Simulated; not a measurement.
## LiPH$_{2}$O$_{2}$: reading a single point

```yaml
crystal:
  lattice:
    - [0.00000, 5.31851, 0.00000]
    - [4.68473, -2.65926, 0.00000]
    - [2.05309, 0.00000, -6.22289]
  atoms:
    - { symbol: Li, position: [0.25030, 0.00000, 0.00000] }
    - { symbol: Li, position: [0.74970, 0.00000, 0.00000] }
    - { symbol: P, position: [0.80832, 0.61664, 0.73192] }
    - { symbol: P, position: [0.19168, 0.38336, 0.26808] }
    - { symbol: H, position: [0.66300, 0.69200, 0.58100] }
    - { symbol: H, position: [0.97100, 0.30800, 0.41900] }
    - { symbol: H, position: [0.33700, 0.30800, 0.41900] }
    - { symbol: H, position: [0.02900, 0.69200, 0.58100] }
    - { symbol: O, position: [0.91560, 0.83120, 0.85650] }
    - { symbol: O, position: [0.08440, 0.16880, 0.14350] }
    - { symbol: O, position: [0.64380, 0.28760, 0.84440] }
    - { symbol: O, position: [0.35620, 0.71240, 0.15560] }
```

Level: r2SCAN, no spin polarisation; 500 eV; 5×5×4 Γ-centred mesh; fermi-dirac occupations (width 0.1 eV); the program, fixed geometry.

Q: What is the formation energy?

A: -1.44 eV an atom against the elements' usual phases (free molecules for gases, crystals otherwise, with no correction for O₂ or N₂), so it is bound against them; other compounds may still compete. Relaxing would lower it.

Q: What is the band gap?

A: The gap is 5.80 eV, indirect (the least direct gap found is 5.95 eV).

Q: Where is the largest force?

A: The largest is on H6 (and as large on other atoms): 1.76 eV/Å, components (0.02, -1.68, -0.51). It makes 153° with the line to a nearest neighbour, P4 at 1.35 Å, pointing away from it.

Q: What does the stress say?

A: The pressure is 5.5 GPa (compression positive), so with the atoms held at these fractions the cell would first expand; the forces are large, so a full relaxation may end otherwise. The principal stresses 4.0, 6.2, 6.5 GPa differ, so its shape would change too.

Origin: a database entry at a rescaled volume. Caveats: atoms or cell far from equilibrium.

The run behind this (12 atoms in its input) needed 20 s of wall time on one thread (processor not recorded). The program was a development build.
